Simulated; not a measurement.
**YAlCu (P-62m): the equilibrium volume**

At what volume is YAlCu (P-62m) free of pressure?

Program: an electronic-structure code. Level of theory: DFT PBE, scalar-relativistic, plane waves, PAW. These are calculated values, not measurements.

2 further runs of the same task are left out: 1 that didn't finish, 1 set aside as unsound or not needed. Runs told in other sessions of the task aren't counted.

**1. The structure to begin with**

Symmetry: P-62m, No. 189, hexagonal system. Conventional cell: a = 7.000 Å, b = 7.000 Å, c = 4.044 Å, α = 90.00°, β = 90.00°, γ = 120.00°. Y (site symmetry m2m) has 5 Cu at 2.91 to 2.92 Å and 6 Al at 3.18 to 3.24 Å in its first shell of neighbours. Around Al (site symmetry m2m) lie 4 Cu at 2.60 to 2.75 Å and 2 Al at 2.84 Å. Cu (site symmetry -6) is surrounded by 3 Al at 2.75 Å and 6 Y at 2.92 Å. Cu (site symmetry -62m) has 6 Al at 2.60 Å and 3 Y at 2.91 Å in its first shell of neighbours.

Coordinates:

```cif
data_structure
_symmetry_space_group_name_H-M 'P-62m'
_symmetry_Int_Tables_number 189
_cell_length_a 7.0002
_cell_length_b 7.0002
_cell_length_c 4.0444
_cell_angle_alpha 90.000
_cell_angle_beta 90.000
_cell_angle_gamma 120.000
_cell_volume 171.64
loop_
_atom_site_label
_atom_site_type_symbol
_atom_site_symmetry_multiplicity
_atom_site_Wyckoff_symbol
_atom_site_fract_x
_atom_site_fract_y
_atom_site_fract_z
_atom_site_occupancy
Y1 Y 3 f 0.00000 0.41603 0.00000 1
Al1 Al 3 g 0.00000 0.76610 0.50000 1
Cu1 Cu 2 d 0.33333 0.66667 0.50000 1
Cu2 Cu 1 a 0.00000 0.00000 0.00000 1
```

**2. The first run (PBE, 4×3×3 mesh)**

input.yaml

```yaml
crystal:
  lattice:
    - [4.0443893576, 0.0, 0.0]
    - [0.0, 6.062317889, 3.500207778]
    - [0.0, -6.062317889, 3.500207778]
  atoms:
    - { symbol: "Y", position: [0.0, 1.000006817, 0.4160407654] }
    - { symbol: "Y", position: [0.0, 0.5839693141, 0.5839693141] }
    - { symbol: "Y", position: [0.0, 0.4160407654, 1.000006817] }
    - { symbol: Al, position: [0.5, 6.8861e-06, 0.7661087436] }
    - { symbol: Al, position: [0.5, 0.2338918099, 0.2338918099] }
    - { symbol: Al, position: [0.5, 0.7661087436, 6.8861e-06] }
    - { symbol: Cu, position: [0.5, 0.3333301051, 0.6666623287] }
    - { symbol: Cu, position: [0.5, 0.6666623287, 0.3333301051] }
    - { symbol: Cu, position: [0.0, 0.9999975501, 0.9999975501] }
basis:
  ecutwfc: 420
kpoints:
  mp_grid: { grid: [4, 3, 3] }
hamiltonian:
  xc: pbe
scf:
  occupations: { method: gaussian, width: 0.1 }
output:
  forces: true
  stress: true
  eigenvalues: true
```

The run is started by

```console
> dft run input.yaml --threads 8 --pin off --max-ram 14336MiB --backend cpu --events-out ev --progress --plain --runs-dir out
```

Output:

```text
Warning: 8 symmetry operations that the atoms keep within the bar at which the run's group was sought (crystal.symmetry.tolerance 1.0e-5, or twice it) were not taken beside the 4 unitary ones that the detection took (of a slab, those that keep its plane). If the more symmetric cell is meant, write the vectors of crystal.lattice to more decimals, or, with the positions in fractional coordinates, give it by lengths and angles (which lays the cell in the standard orientation, to which the deck's other Cartesian keys then refer), with the lengths that are meant to be equal typed equal, the angles likewise, and each angle that the symmetry fixes typed at its exact value (of a frozen-density pass: in the run whose state it reads). The detection then takes those 8 too, where the atoms keep them as a group. The lattice (crystal.lattice as typed, or as saved on a frozen-density pass laid at its state's geometry) misses each of them by more than the tolerance, the farthest off changing a squared length by the fraction 6.3e-5. The run does not impose them: its cell is that one, or, where this deck is also told that its lattice was moved onto its group, that cell laid onto the operations that were taken. If the cell is strained on purpose, what lies past the tolerance is rightly left out.
Warning: RAYON_NUM_THREADS=8 ignored (pool sized by the plan → 8); use --threads N
Engine: dft, x86_64-unknown-linux-gnu
Pseudopotentials: kind: paw
Pseudopotential: Y, paw, valence charge 11, recommended cutoff 420 eV (normal), Y.paw
Pseudopotential: Al, paw, valence charge 3, recommended cutoff 420 eV (normal), Al.paw
Pseudopotential: Cu, paw, valence charge 19, recommended cutoff 420 eV (normal), Cu.paw
Functional definition: PBE
  parameter kappa = 0.804
  parameter beta = 0.06672455060314922
  exchange = pbe_x(kappa = kappa, mu = beta*pi^2/3)
  correlation = pbe_c(beta = beta)
Crystal: 9 atoms, lattice volume = 171.639 Å³
Basis set: ecut = 420 eV, 3379 PW (Γ), exchange–correlation on 60×96×96 points (8 copies of the dense FFT grid, shifted against one another)
Bands: 60, of which v1, the nominal top of the filled ones, is band 50 counted from 1 (49 counted from 0)
Symmetry: 4 space group operations
Space group: Amm2 (ITA 38), of the structure as read, at distance tolerance 5.6e-5 Å
k-points: 12 of 36 (time reversal used)
Non-local potential: Y, projectors of the file, l = 0: 3, l = 1: 2, l = 2: 2, l = 3: 1
Non-local potential: Al, projectors of the file, l = 0: 2, l = 1: 2, l = 2: 1
Non-local potential: Cu, projectors of the file, l = 0: 3, l = 1: 2, l = 2: 3, l = 3: 1
PAW form: soft (Blöchl's): semilocal exchange-correlation on the pseudo side does not see the compensation charge
PAW one-centre angular grid: Y, 590 points (default); XC on 64 Gauss nodes
PAW one-centre angular grid: Al, 110 points (default); XC on 64 Gauss nodes
PAW one-centre angular grid: Cu, 590 points (default); XC on 64 Gauss nodes
Initial density: superposition of atomic densities (neutral atoms: chi_scale 0, normalization atom), corrected by the library's trained network
Initial wavefunctions: pseudopotential atomic-orbital guess
Functional: x = pbe(κ = 0.804, μ = 0.2195149727645171), c = pbe(β = 0.06672455060314922)
SCF iter   1: F=—  HF=-33038.295916 eV  |F-HF|=—  |Δ(HF+E_count)|=         —  Δρ=4.07e-3  dr2=2.89e-2  ethr=1.77e-3  ⟨swp⟩=6.2  Hψ=2763  notcnv=0
preconditioner: auto → Resta (q_TF=auto, 2.489 Å⁻¹)  ε∞=6.3  [insulator: Δε(μ)=0.169 eV  Ē_g=10.253 eV  σ=0.100 eV  W_gap=0.75  n_scr=44 (ndim 8)  ℏωp=23.5 eV  f_vac=0.000  D(μ)=2.24/eV (n_scr^D=6)  ε∞_Penn≈6.3]
SCF iter   2: F=—  HF=-33038.295297 eV  |F-HF|=—  |Δ(HF+E_count)|=   6.20e-4  Δρ=1.37e-3  dr2=3.80e-3  ethr=2.92e-5  ⟨swp⟩=2.0  Hψ=1223  notcnv=0
SCF iter   3: F=—  HF=-33038.294793 eV  |F-HF|=—  |Δ(HF+E_count)|=   5.04e-4  Δρ=9.62e-4  dr2=1.70e-3  ethr=3.84e-6  ⟨swp⟩=2.0  Hψ=1231  notcnv=0
automatic band count: iteration 3 solves 59 bands in place of 60: the levels show a gap, and the empty bands left out lie too high to hold charge; the band table lists the bands solved (type scf.n_extra_bands for more)
SCF iter   4: F=—  HF=-33038.294675 eV  |F-HF|=—  |Δ(HF+E_count)|=   1.17e-4  Δρ=1.99e-4  dr2=7.12e-5  ethr=1.71e-6  ⟨swp⟩=2.0  Hψ=928  notcnv=0
SCF iter   5: F=—  HF=-33038.294651 eV  |F-HF|=—  |Δ(HF+E_count)|=   2.42e-5  Δρ=1.40e-4  dr2=2.10e-5  ethr=7.19e-8  ⟨swp⟩=2.0  Hψ=960  notcnv=0
SCF iter   6: F=—  HF=-33038.294647 eV  |F-HF|=—  |Δ(HF+E_count)|=   3.69e-6  Δρ=6.01e-5  dr2=4.27e-6  ethr=2.12e-8  ⟨swp⟩=2.1  Hψ=1125  notcnv=0
SCF iter   7: F=—  HF=-33038.294647 eV  |F-HF|=—  |Δ(HF+E_count)|=   7.13e-7  Δρ=9.60e-6  dr2=1.78e-7  ethr=4.31e-9  ⟨swp⟩=2.0  Hψ=888  notcnv=0
SCF iter   8: F=-33038.294647 eV  HF=-33038.294647 eV  |F-HF|=4.84e-9  |Δ(HF+E_count)|=   1.42e-8  Δρ=2.55e-6  dr2=9.18e-9  ethr=1.01e-10  ⟨swp⟩=7.5  Hψ=2597  notcnv=0
SCF 1 converged in 8 iterations: F = -33038.294647 eV  dr2 = 9.18e-9
SCF converged after 8 iterations
Free energy (F): -33038.294647 eV
Harris-Foulkes:  -33038.294647 eV  (|F-HF|=4.84e-9)
Internal energy: -33038.284147 eV  (E = F + TS)
E sigma→0 (E₀):  -33038.289397 eV
Entropy (-TS):   -0.010499 eV (-1.167 meV/atom)
Fermi energy:    10.981801 eV
--- Per-component energies (eV) ---
  E_band       = -1669.129465
  E_kinetic    = 1885.778219
  E_local      = -18621.499786  (includes V_loc(G=0)·N_el)
  E_nonlocal   = 1334.752140
  E_hartree    = 8136.407286
  E_xc         = -910.884033
  E_vxc        = -1034.775895  (∫ρ·V_xc dr)
  E_paw        = -14855.724298  (= ΣΔE_a)
  E_vpaw       = -1506.189154  (= ΣTr[D̂ρ^β])
  E_aug_tail   = 0.000883  (compensation charges beyond the density's cutoff)
  E_ewald      = -10007.114559
  E_smearing   = -0.010499  (= −TS)
  E_closure    = 0.000000  (closes the sum)
  Σ components = -33038.294647   (vs F -33038.294647, Δ=0.00e0)
--- Forces (eV/Å), atoms counted from 1 ---
  atom   1  Y      0.00000000     0.04331746    -0.02526559
  atom   2  Y      0.00000000     0.00000000     0.05012959
  atom   3  Y      0.00000000    -0.04331746    -0.02526559
  atom   4  Al     0.00000000     0.08194399    -0.04746922
  atom   5  Al     0.00000000     0.00000000     0.09497297
  atom   6  Al     0.00000000    -0.08194399    -0.04746922
  atom   7  Cu    -0.00000000    -0.00006429     0.00019340
  atom   8  Cu    -0.00000000     0.00006429     0.00019340
  atom   9  Cu     0.00000000     0.00000000    -0.00001814
  max |Σ_I F_I| component: 1.60e-6 eV/Å
--- Stress (GPa, compression-positive) ---
        1.220735       0.000000       0.000000
        0.000000       0.761653       0.000000
        0.000000       0.000000       0.758785
  P = ⅓ Tr σ = 0.9137 GPa (9.137 kbar)
--- Band table (eV; the first three rows and the last of 12) ---
  k-point 0: bands = ["-102.1593", "-101.9243", "-101.9243", "-59.5594", "-59.4868", "-59.4868", "-59.3014", "-59.3014", "-59.2728", "-59.2728", "-59.2727", "-59.2727", "-31.2693", "-31.2411", "-31.2411", "-11.4808", "-11.3933", "-11.3933", "-11.2855", "-11.2538", "-11.2423", "-11.2422", "-11.1454", "-11.1454", "2.5909", "5.8985", "6.2326", "6.2327", "7.3939", "7.3940", "7.4009", "7.4341", "7.4341", "7.6011", "7.7088", "7.7088", "7.7426", "7.7678", "7.7678", "7.9647", "7.9647", "8.2612", "8.3973", "8.3973", "8.4705", "8.4705", "11.1107", "11.3394", "11.4191", "11.9494", "11.9494", "12.3404", "12.3405", "12.6287", "12.6288", "12.7239", "13.3153", "14.3933", "14.9596"]
  k-point 1: bands = ["-102.1593", "-101.9243", "-101.9243", "-59.5594", "-59.4868", "-59.4868", "-59.3014", "-59.3014", "-59.2728", "-59.2727", "-59.2727", "-59.2727", "-31.2633", "-31.2470", "-31.2412", "-11.4562", "-11.3824", "-11.3233", "-11.2969", "-11.2762", "-11.2514", "-11.2425", "-11.2015", "-11.1564", "2.9427", "4.8622", "5.9578", "6.4863", "7.1934", "7.4292", "7.4736", "7.4846", "7.4978", "7.6643", "7.6908", "7.7017", "7.7639", "7.7723", "7.8616", "7.8959", "7.9261", "7.9427", "7.9805", "8.6673", "9.7257", "10.2863", "10.5133", "10.7033", "11.3179", "11.4737", "11.6149", "11.9353", "12.1665", "12.2826", "12.9264", "13.6185", "14.0747", "14.5150", "14.7675"]
  k-point 2: bands = ["-102.1593", "-101.9243", "-101.9243", "-59.5594", "-59.4868", "-59.4868", "-59.3014", "-59.3014", "-59.2728", "-59.2727", "-59.2727", "-59.2727", "-31.2551", "-31.2551", "-31.2413", "-11.3978", "-11.3977", "-11.3606", "-11.2637", "-11.2637", "-11.2428", "-11.2381", "-11.2381", "-11.1869", "3.1991", "4.8993", "4.8994", "7.2331", "7.2456", "7.2457", "7.5093", "7.5093", "7.5879", "7.5879", "7.6530", "7.7812", "7.7813", "7.7867", "7.8366", "7.8366", "7.8730", "7.9101", "8.7411", "8.7442", "8.7443", "10.5691", "11.0486", "11.0487", "11.1943", "11.6249", "11.6249", "11.6989", "11.7670", "11.7671", "13.6925", "13.6925", "14.5834", "14.8287", "15.0094"]
  k-point 11: bands = ["-102.1593", "-101.9243", "-101.9243", "-59.5595", "-59.4868", "-59.4868", "-59.3015", "-59.3014", "-59.2728", "-59.2727", "-59.2727", "-59.2727", "-31.2579", "-31.2422", "-31.2365", "-11.4348", "-11.3972", "-11.3663", "-11.3591", "-11.3459", "-11.3101", "-11.2834", "-11.1918", "-11.1487", "4.3804", "5.8274", "6.0349", "6.2901", "7.1751", "7.3946", "7.4714", "7.5009", "7.7049", "7.7106", "7.7488", "7.7815", "7.8497", "7.8848", "7.8926", "7.9045", "7.9590", "8.0395", "8.1492", "8.6851", "8.7821", "9.3227", "9.6886", "10.0739", "10.0768", "10.5720", "10.8254", "12.3183", "12.5148", "12.7987", "12.9706", "13.3149", "13.6338", "13.8560", "14.2741"]
```

Wall time 1.2 s (8 threads of Intel Xeon Platinum 8488C (Sapphire Rapids), shared host); peak memory 0.77 GiB.

Result: volume 19.071 Å³/atom, pressure 0.91 GPa, no gap.

[end of part 1 of 2]
